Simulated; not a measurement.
# Na2CaMgP2O8: which input changes reach the field gradients?

Cell: an entry of the Crystallography Open Database (COD).

Space group P2_1/c (No. 14); a = 9.1200, b = 5.1980, c = 13.3700 Å, β = 90.78°.

| site | Wyckoff | site symmetry | x | y | z |
| --- | --- | --- | --- | --- | --- |
| Na1 | 4e | 1 | 0.5812 | 0.2786 | 0.3986 |
| Na5 | 4e | 1 | 0.0835 | 0.7774 | 0.4101 |
| Ca | 4e | 1 | 0.2373 | 0.3149 | 0.2494 |
| Mg | 4e | 1 | 0.2526 | 0.2542 | 0.5018 |
| P17 | 4e | 1 | 0.4137 | 0.7727 | 0.3695 |
| P21 | 4e | 1 | 0.9185 | 0.2707 | 0.3654 |
| O25 | 4e | 1 | 0.4024 | 0.6723 | 0.2633 |
| O29 | 4e | 1 | 0.9236 | 0.1951 | 0.2558 |
| O33 | 4e | 1 | 0.3348 | 0.0341 | 0.3811 |
| O37 | 4e | 1 | 0.8319 | 0.5215 | 0.3812 |
| O41 | 4e | 1 | 0.0758 | 0.3052 | 0.4068 |
| O45 | 4e | 1 | 0.5752 | 0.8028 | 0.4014 |
| O49 | 4e | 1 | 0.3410 | 0.5746 | 0.4386 |
| O53 | 4e | 1 | 0.8455 | 0.0505 | 0.4242 |

One atom of each set is listed.

Reference run. Level of theory: DFT, PBE, plane waves and PAW, scalar-relativistic, 420 eV cutoff, Γ-centred 3×5×2 k-points, Fermi–Dirac smearing 0.02 eV.

It gives V_zz (10²¹ V/m²) O49 8.38 (η 0.04), P21 -1.62 (η 0.57), Na1 -1.44 (η 0.21), among others. Each of these runs changes the input as listed (caps on SCF iterations aside):

A. hamiltonian.dispersion: not typed → d3bjatm
B. scf.lower_state_search: not typed → standard; hamiltonian.xc: pbe → rpbe; scf.occupations.method: fermi_dirac → cold; scf.occupations.width: 0.02 → 0.15

**Question.** How does each run end, and how far do the gradients move?

**Answer.** 

```tsv
run	O49 V_zz (η)	P21 V_zz (η)	Na1 V_zz (η)	largest change of a gradient tensor, all atoms	note
A	8.38 (0.04)	-1.62 (0.57)	-1.44 (0.21)	0.00	converged
B	8.48 (0.04)	-1.63 (0.56)	-1.48 (0.20)	0.11	converged; another functional
```

Run B moves them most, on O53 (V_zz from 8.35 to 8.45); against its own size the tensor moves most on Mg among sites above 0.3 (by 0.02, V_zz from -0.46 to -0.48).

In run B the shift comes from hamiltonian.xc: the other keys steer the path to self-consistency or leave the density as it is (the gap is far wider than the smearing).

On the reference run: The calculated pressure of 6 GPa (PBE) comes partly from the unrelaxed atoms: it is 3.2 GPa once they are relaxed in the same cell. The largest force is 1.0 eV/Å, so the atoms aren't at the calculated equilibrium and relaxing them would move these values.

Timing: 4 timed runs behind this (inputs of 56 atoms) needed 48 s to 4.5 min of wall time each, on 4 threads of AMD EPYC 7R43 (Zen 3). Launch command: `dft run input.yaml --threads 4 --pin off --max-ram 8192MiB --backend cpu --events-out ev --progress --plain --runs-dir out`. The hosts were shared, so the times are rough. The program was a development build.
